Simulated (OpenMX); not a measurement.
The system is SnS.

```xyz
2
Lattice="0.0000 2.9000 2.9000 2.9000 0.0000 2.9000 2.9000 2.9000 0.0000" Properties=species:S:1:pos:R:3 pbc="T T T"
Sn    2.9075    2.9199    2.9292
S     0.0324   -0.0128    0.0236
```

The cell isn't the ideal one: atoms moved at random, drawn with an rms of 0.05 Å.

Base run:

* Program: OpenMX 3.8.5
* Functional: PBE
* Potentials or basis: OpenMX 2013 PBE set, Sn7.0-s3p2d2, S7.0-s2p2d1f1, grid cutoff 260 Ry
* k mesh: 9 × 9 × 9
* Occupations: fermi-dirac, width 0.05 eV
* Spin: no spin polarisation

Its results: band gap on the k mesh 0.71 eV, indirect (least direct gap 0.79 eV); pressure 2.5 GPa; largest force 0.026 eV/Å.

Task: After a change of settings the same cell gave: band gap on the k mesh 1.21 eV, direct; pressure 2.1 GPa; largest force 0.022 eV/Å. Which change was it?
A. potentials or basis from OpenMX 2013 PBE set, Sn7.0-s3p2d2, S7.0-s2p2d1f1, grid cutoff 260 Ry to OpenMX 2013 PBE set, Sn7.0-s3p2d2, S7.0-s2p2d1f1, grid cutoff 160 Ry
B. k mesh from 9 × 9 × 9 to 3 × 3 × 3
C. potentials or basis from OpenMX 2013 PBE set, Sn7.0-s3p2d2, S7.0-s2p2d1f1, grid cutoff 260 Ry to OpenMX 2013 PBE set, Sn7.0-s3p2d2, S7.0-s2p2d1f1, grid cutoff 500 Ry
D. k mesh from 9 × 9 × 9 to 5 × 5 × 5

Result: D.

Caveats: the real-space grid is coarse for these elements, which adds noise of up to some 20 meV/atom to energies and shifts forces, pressures and volumes; spin-orbit coupling is left out, which moves the levels of the heavy elements; an odd mesh through Γ misses points on the zone boundary, where band edges often lie; the basis of atomic orbitals isn't converged, which shifts pressures, moduli and gaps.

Run times: 8 timed runs behind this (PBE single point; inputs of 2 atoms) took 30 to 89 s of wall time each (median 54 s), on one thread of Arm Neoverse V2. Launch command: `openmx SnS.dat -nt 1 > SnS.std`. The hosts were shared with other jobs.
